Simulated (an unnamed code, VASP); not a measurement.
# Cross-check of YVO4 (Wakefieldite-(Y)) between VASP and the unnamed code

Aim: how closely do two programs agree when they are given the same cell, functional and k mesh? The structure shown comes from an earlier run, which isn't shown and may have moved the atoms alone.

Main program and level: unnamed code; plane waves, with VASP 6.6.1 beside it; LDA.

**1. Starting point**

Symmetry: I4_1/amd, No. 141, tetragonal system. The conventional cell has a = 7.035 Å, b = 7.035 Å, c = 6.186 Å, α = 90.00°, β = 90.00°, γ = 90.00°. Nearest to Y lie 8 O at 2.26 to 2.39 Å. Nearest to V lie 4 O at 1.69 Å. O has 1 V at 1.69 Å and 2 Y at 2.26 to 2.39 Å nearest. Farther neighbours and most contacts between anions are not listed.

**2. The unnamed code: elastic constants, LDA**

The unnamed code runs on its default PAW (the set named soft_2) files.

Elastic constants are differences of stresses under small strains, so they test the stress and the mesh.

The input, input.yaml:

```yaml
crystal:
  lattice:
    - [-3.517724683, 3.517724683, 3.09315138]
    - [3.517724683, -3.517724683, 3.09315138]
    - [3.517724683, 3.517724683, -3.09315138]
  atoms:
    - { symbol: "Y", position: [0.75, 0.25, 0.5] }
    - { symbol: "Y", position: [0.0, 0.0, 0.0] }
    - { symbol: V, position: [0.5, 0.5, 0.0] }
    - { symbol: V, position: [0.25, 0.75, 0.5] }
    - { symbol: O, position: [0.5098120615, 0.3246865896, 0.1851254719] }
    - { symbol: O, position: [0.0746865896, 0.3895611177, 0.3148745281] }
    - { symbol: O, position: [0.1395611177, 0.3246865896, 0.8148745281] }
    - { symbol: O, position: [0.0746865896, 0.7598120615, 0.6851254719] }
    - { symbol: O, position: [0.2401879385, 0.9253134104, 0.3148745281] }
    - { symbol: O, position: [0.6753134104, 0.4901879385, 0.8148745281] }
    - { symbol: O, position: [0.6104388823, 0.9253134104, 0.6851254719] }
    - { symbol: O, position: [0.6753134104, 0.8604388823, 0.1851254719] }
kpoints:
  mp_grid: { grid: [4, 4, 4] }
hamiltonian:
  xc: lda
scf:
  occupations: { method: gaussian, width: 0.02 }
output:
  forces: true
  stress: true
  eigenvalues: true
elastic:
  mode: relaxed_ion
  stencil: two_point
```

On the command line:

```sh
dft run input.yaml --threads 8 --pin off --max-ram 16384MiB --backend cpu --events-out ev --progress --plain --runs-dir out
```

Numbers of over 12 decimals in the logs are rounded to 6 here.

The log of the run:

```text
Engine: dft, aarch64-unknown-linux-gnu
Pseudopotentials: kind: paw
Pseudopotential: Y, paw, valence charge 11, recommended cutoff 420 eV (normal), Y.paw
Pseudopotential: V, paw, valence charge 13, recommended cutoff 420 eV (normal), V.paw
Pseudopotential: O, paw, valence charge 6, recommended cutoff 420 eV (normal), O.paw
Functional definition: SPW92
  exchange = slater_x
  correlation = pw_c
Crystal: 12 atoms, lattice volume = 153.103 Å³
Basis set: ecut = 420 eV, 3015 PW (Γ)
Bands: 60, of which v1, the nominal top of the filled ones, is band 48 counted from 1 (47 counted from 0)
Symmetry: 16 space group operations
Space group: I41/amd (ITA 141), of the structure as read, at distance tolerance 5.3e-5 Å
k-points: 13 of 64
Non-local potential: Y, projectors of the file, l = 0: 3, l = 1: 2, l = 2: 2, l = 3: 1
Non-local potential: V, projectors of the file, l = 0: 3, l = 1: 2, l = 2: 3, l = 3: 1
Non-local potential: O, projectors of the file, l = 0: 2, l = 1: 2, l = 2: 1
PAW form: soft (Blöchl's): semilocal exchange-correlation on the pseudo side does not see the compensation charge
PAW frozen core: Y, regenerated for the run's functional, and the local potential with it (the file was generated under x = pbe(κ = 0.804, μ = 0.219515), c = pbe(β = 0.066725))
PAW frozen core: V, regenerated for the run's functional, and the local potential with it (the file was generated under x = pbe(κ = 0.804, μ = 0.219515), c = pbe(β = 0.066725))
PAW frozen core: O, regenerated for the run's functional, and the local potential with it (the file was generated under x = pbe(κ = 0.804, μ = 0.219515), c = pbe(β = 0.066725))
PAW one-centre angular grid: Y, 590 points (default); XC on 64 Gauss nodes
PAW one-centre angular grid: V, 590 points (default); XC on 64 Gauss nodes
PAW one-centre angular grid: O, 110 points (default); XC on 64 Gauss nodes
Initial density: superposition of atomic densities (neutral atoms: chi_scale 0, normalization atom), corrected by the library's trained network
Initial wavefunctions: pseudopotential atomic-orbital guess
Functional: x = slater, c = lda
SCF iter   1: F=—  HF=-17671.128127 eV  |F-HF|=—  |Δ(HF+E_count)|=         —  Δρ=1.81e-2  dr2=4.54e-1  ethr=1.77e-3  ⟨swp⟩=5.5  Hψ=2743  notcnv=0  defer=1
preconditioner: auto → Resta (q_TF=auto, 2.524 Å⁻¹)  ε∞=5.2  [insulator: Δε(μ)=2.751 eV  Ē_g=12.833 eV  σ=0.020 eV  W_gap=1.00  n_scr=42 (ndim 8)  ℏωp=26.2 eV  f_vac=0.062  D(μ)=0.00/eV (n_scr^D=0)  ε∞_Penn≈5.2]
SCF iter   2: F=—  HF=-17671.057543 eV  |F-HF|=—  |Δ(HF+E_count)|=   7.06e-2  Δρ=1.25e-2  dr2=2.47e-1  ethr=4.72e-4  ⟨swp⟩=2.2  Hψ=1292  notcnv=0  defer=96
SCF iter   3: F=—  HF=-17671.026708 eV  |F-HF|=—  |Δ(HF+E_count)|=   3.08e-2  Δρ=4.06e-3  dr2=2.51e-2  ethr=2.57e-4  ⟨swp⟩=2.0  Hψ=1046  notcnv=0  defer=96
SCF iter   4: F=—  HF=-17671.022573 eV  |F-HF|=—  |Δ(HF+E_count)|=   4.13e-3  Δρ=1.57e-3  dr2=2.70e-3  ethr=2.62e-5  ⟨swp⟩=2.0  Hψ=1035  notcnv=0  defer=96
SCF iter   5: F=—  HF=-17671.022037 eV  |F-HF|=—  |Δ(HF+E_count)|=   5.36e-4  Δρ=2.94e-4  dr2=1.50e-4  ethr=2.82e-6  ⟨swp⟩=2.8  Hψ=1113  notcnv=0  defer=96
SCF iter   6: F=—  HF=-17671.022032 eV  |F-HF|=—  |Δ(HF+E_count)|=   5.04e-6  Δρ=6.08e-5  dr2=5.88e-6  ethr=1.56e-7  ⟨swp⟩=2.2  Hψ=987  notcnv=0  defer=96
SCF iter   7: F=—  HF=-17671.022029 eV  |F-HF|=—  |Δ(HF+E_count)|=   3.19e-6  Δρ=2.05e-5  dr2=8.03e-7  ethr=6.13e-9  ⟨swp⟩=1.9  Hψ=1036  notcnv=0  defer=96
SCF iter   8: F=—  HF=-17671.022029 eV  |F-HF|=—  |Δ(HF+E_count)|=   5.10e-8  Δρ=2.05e-6  dr2=8.73e-9  ethr=8.37e-10  ⟨swp⟩=2.0  Hψ=892  notcnv=0  defer=96
SCF iter   9: F=—  HF=-17671.022029 eV  |F-HF|=—  |Δ(HF+E_count)|=   2.77e-9  Δρ=1.14e-6  dr2=2.21e-9  ethr=9.10e-12  ⟨swp⟩=2.3  Hψ=1257  notcnv=0  defer=96
SCF iter  10: F=—  HF=-17671.022029 eV  |F-HF|=—  |Δ(HF+E_count)|=  1.31e-10  Δρ=2.88e-7  dr2=1.57e-10  ethr=2.30e-12  ⟨swp⟩=2.0  Hψ=886  notcnv=0  defer=96
SCF iter  11: F=—  HF=-17671.022029 eV  |F-HF|=—  |Δ(HF+E_count)|=  1.09e-11  Δρ=8.24e-8  dr2=1.08e-11  ethr=1.63e-13 (applied; sched 1.00e-12)  ⟨swp⟩=2.0  Hψ=827  notcnv=0  defer=96
SCF iter  12: F=—  HF=-17671.022029 eV  |F-HF|=—  |Δ(HF+E_count)|=  3.64e-12  Δρ=4.86e-8  dr2=3.05e-12  ethr=1.13e-14 (applied; sched 1.00e-12)  ⟨swp⟩=2.0  Hψ=1070  notcnv=0  defer=96
SCF iter  13: F=—  HF=-17671.022029 eV  |F-HF|=—  |Δ(HF+E_count)|=    0.00e0  Δρ=1.40e-8  dr2=2.48e-13  ethr=3.18e-15 (applied; sched 1.00e-12)  ⟨swp⟩=2.1  Hψ=906  notcnv=0  defer=96
SCF iter  14: F=-17671.022029 eV  HF=-17671.022029 eV  |F-HF|=7.28e-12  |Δ(HF+E_count)|=  3.64e-12  Δρ=2.15e-9  dr2=6.26e-15  ethr=1.00e-12  ⟨swp⟩=9.7  Hψ=2675  notcnv=0
SCF 1 converged in 14 iterations: F = -17671.022029 eV  dr2 = 6.26e-15
  greatest PAW one-centre occupation: 1.000 electrons in one spin orbital (limit 2), on the V atom at site 3 (counted from 0), in its partial waves of l = 0
[...]
SCF 49 converged in 9 iterations: F = -17671.022161 eV  dr2 = 8.03e-15
relax step   2: F+E_penalty+E_count = -17671.02216076 eV  Δ(F+E_penalty+E_count) = -2.012e-5 eV  max|allowed force component| = 2.955e-5 eV/Å  Δτ_max = 0.0011 Å  (9 SCF iters, accepted)
iter 1 solved again at ethr=1.00e-12 eV; its pass at ethr=3.10e-3 eV (dr2=2.11e-14 eV) is discarded
[...]
--- Per-component energies (eV) ---
  E_band       = -828.401228
  E_kinetic    = 2682.834217
  E_local      = -7168.391868  (includes V_loc(G=0)·N_el)
  E_nonlocal   = 414.420998
  E_hartree    = 2757.427405
  E_xc         = -1184.233449
  E_vxc        = -1475.504131  (∫ρ·V_xc dr)
  E_paw        = -8743.988059  (= ΣΔE_a)
  E_vpaw       = -796.636110  (= ΣTr[D̂ρ^β])
  E_aug_tail   = 0.020857  (compensation charges beyond the density's cutoff)
  E_ewald      = -6431.238974
  E_core_change = 2.126843  (= ΣΔE_core)
  E_smearing   = -0.000000  (= −TS)
  E_closure    = 0.000000  (closes the sum)
  Σ components = -17671.022031   (vs F -17671.022031, Δ=0.00e0)
--- Forces (eV/Å), atoms counted from 1 ---
  atom   1  Y      0.00000000    -0.00000000     0.00000000
  atom   2  Y      0.00000000     0.00000000     0.00000000
  atom   3  V      0.00000000    -0.00000000     0.00000000
  atom   4  V     -0.00000000    -0.00000000     0.00000000
  atom   5  O     -0.00000000     0.00001174    -0.00001464
  atom   6  O     -0.00001174     0.00000000    -0.00001464
  atom   7  O     -0.00000000    -0.00001174    -0.00001464
  atom   8  O      0.00001174     0.00000000    -0.00001464
  atom   9  O      0.00000000    -0.00001174     0.00001464
  atom  10  O     -0.00001174     0.00000000     0.00001464
  atom  11  O      0.00000000     0.00001174     0.00001464
  atom  12  O      0.00001174     0.00000000     0.00001464
  max |Σ_I F_I| component: 2.12e-17 eV/Å
--- Stress (GPa, compression-positive) ---
        0.004907       0.000000       0.000000
        0.000000       0.004907       0.000000
       -0.000000       0.000000      -0.018212
  P = ⅓ Tr σ = -0.0028 GPa (-0.028 kbar)
--- Band table (eV; the first three rows and the last of 13) ---
  k-point 0: bands = [... 44 lower, 5.9668, 5.9957, 5.9957, 6.3811, 9.3100, 10.1073, 10.3228, 10.3812, ... 8 higher]
  k-point 1: bands = [... 44 lower, 5.7563, 5.8338, 5.9932, 6.2438, 9.5883, 10.1135, 10.2148, 10.4642, ... 8 higher]
  k-point 2: bands = [... 44 lower, 5.5748, 5.5748, 5.9969, 5.9969, 10.0734, 10.0734, 10.2535, 10.2535, ... 8 higher]
  k-point 12: bands = [... 44 lower, 5.5186, 5.5186, 5.8263, 5.8263, 10.1390, 10.1390, 10.4433, 10.4433, ... 8 higher]
--- Elastic constants: 4 strain directions × 2 members + reference (group order 16) ---
  dense FFT box of the reference and of every strained cell: 40×40×40
  strains applied: 11, 33, 23, 12; error gains: componentwise 1.00 (the most a stress slope's error grows in a printed constant), spectral 1.41 (1 for all six strains in a standard setting)
  reference relaxed by the batch: 4 steps; max|allowed force component| 3.75e-3 eV/Å at the deck's positions, 1.47e-5 at the last accepted step, 1.46e-5 by the solve of record
  largest displacement 2.0e-4 Å; the constants are those of the deck's cell at these positions:
  atoms:
    - { symbol: Y, position: [0.75, 0.250000, 0.5] }
    - { symbol: Y, position: [0, 0, 0] }
    - { symbol: V, position: [0.5, 0.5, 0] }
    - { symbol: V, position: [0.250000, 0.75, 0.5] }
    - { symbol: O, position: [0.509771, 0.324670, 0.185102] }
    - { symbol: O, position: [0.074670, 0.389568, 0.314898] }
    - { symbol: O, position: [0.139568, 0.324670, 0.814898] }
    - { symbol: O, position: [0.074670, 0.759771, 0.685102] }
    - { symbol: O, position: [0.240229, 0.925330, 0.314898] }
    - { symbol: O, position: [0.675330, 0.490229, 0.814898] }
    - { symbol: O, position: [0.610432, 0.925330, 0.685102] }
    - { symbol: O, position: [0.675330, 0.860432, 0.185102] }
  C = ∂σ_k/∂η_j (tension-positive GPa; Voigt order 11 22 33 23 13 12):
       273.593     57.078     93.615      0.000      0.000      0.000
        57.078    273.593     93.615      0.000      0.000      0.000
        93.554     93.554    340.424      0.000      0.000      0.000
         0.000      0.000      0.000     47.236      0.000      0.000
         0.000      0.000      0.000      0.000     47.236     -0.000
         0.000      0.000     -0.000      0.000      0.000     16.282
  reference stress σ⁰ (GPa):     -0.005     -0.005      0.018     -0.000      0.000     -0.000
  C* (energy form; C + prestress term) asymmetry max|C*_kj − C*_jk| = 3.774e-2 GPa — a small one proves nothing (zero by symmetry where the batch's group is 432, −43m or m−3m); a large one is finite-difference/SCF noise where every solve meets its electron count
  moduli (Voigt/Reuss/Hill, GPa): K = 152.90/149.18/151.04   G = 65.04/40.77/52.90   E = 142.12   ν = 0.343
  mechanically stable: yes (min eigenvalue of sym C = 16.28 GPa)
  strain η (Voigt 11):  stress-route row diagonal C_11 = 273.59 GPa, energy-path curvature d²(F+E_count+ΔE)/dδ²/Ω₀ = 271.78 GPa
         δ    σ_11 (GPa)             F (eV)   n_scf  n_hpsi   n_pw
    -2.000e-3      -0.5570      -17671.0216027       2    7499   3015   relax 7 steps, max|allowed force component| 1.51e-6 eV/Å
     2.000e-3       0.5373      -17671.0214960       2    7571   3023   relax 6 steps, max|allowed force component| 1.12e-5 eV/Å
  strain η (Voigt 33):  stress-route row diagonal C_33 = 340.42 GPa, energy-path curvature d²(F+E_count+ΔE)/dδ²/Ω₀ = 339.31 GPa
         δ    σ_33 (GPa)             F (eV)   n_scf  n_hpsi   n_pw
    -2.000e-3      -0.6681      -17671.0214228       2    5349   3015   relax 3 steps, max|allowed force component| 4.47e-7 eV/Å
     2.000e-3       0.6936      -17671.0216036       2    5359   3034   relax 3 steps, max|allowed force component| 1.05e-6 eV/Å
  strain η (Voigt 23):  stress-route row diagonal C_44 = 47.24 GPa, energy-path curvature d²(F+E_count+ΔE)/dδ²/Ω₀ = 46.02 GPa
         δ    σ_23 (GPa)             F (eV)   n_scf  n_hpsi   n_pw
    -2.000e-3      -0.0945      -17671.0221633       2   10268   3016   relax 6 steps, max|allowed force component| 2.63e-5 eV/Å
     2.000e-3       0.0945      -17671.0221633       2   10117   3016   relax 6 steps, max|allowed force component| 2.21e-5 eV/Å
  strain η (Voigt 12):  stress-route row diagonal C_66 = 16.28 GPa, energy-path curvature d²(F+E_count+ΔE)/dδ²/Ω₀ = 15.14 GPa
         δ    σ_12 (GPa)             F (eV)   n_scf  n_hpsi   n_pw
    -2.000e-3      -0.0326      -17671.0221608       2    7486   3023   relax 4 steps, max|allowed force component| 6.11e-8 eV/Å
     2.000e-3       0.0326      -17671.0221608       2    7475   3023   relax 2 steps, max|allowed force component| 2.95e-5 eV/Å
[key lines of the parts left out:]
SCF converged after 10 iterations
Free energy (F): -17671.022031 eV
Fermi energy:    7.845538 eV
```

The job ended after 72 s (8 threads of Arm Neoverse V1, shared host; peak memory 0.86 GiB).

Reading the cycles: dr2 is the Hartree energy of the density residual (eV), the measure of convergence; HF is the Harris–Foulkes estimate of the energy, which meets the free energy F at convergence.

[end of part 1 of 3]

[Lines on the potential files, build, host, timing and source positions are cut from VASP's logs without a mark.]

[Logs are printed without paths, hosts, clocks, repeated set-up lines and the standing remarks that a program may print on its own settings, such as how far it seeks lower states.]

[Hosts, paths, dates, database ids (printed as entryN), source tags and the programs' standing remarks are cut or masked in the printed files.]

[VASP runs that did not converge can be left out without a line of their own.]
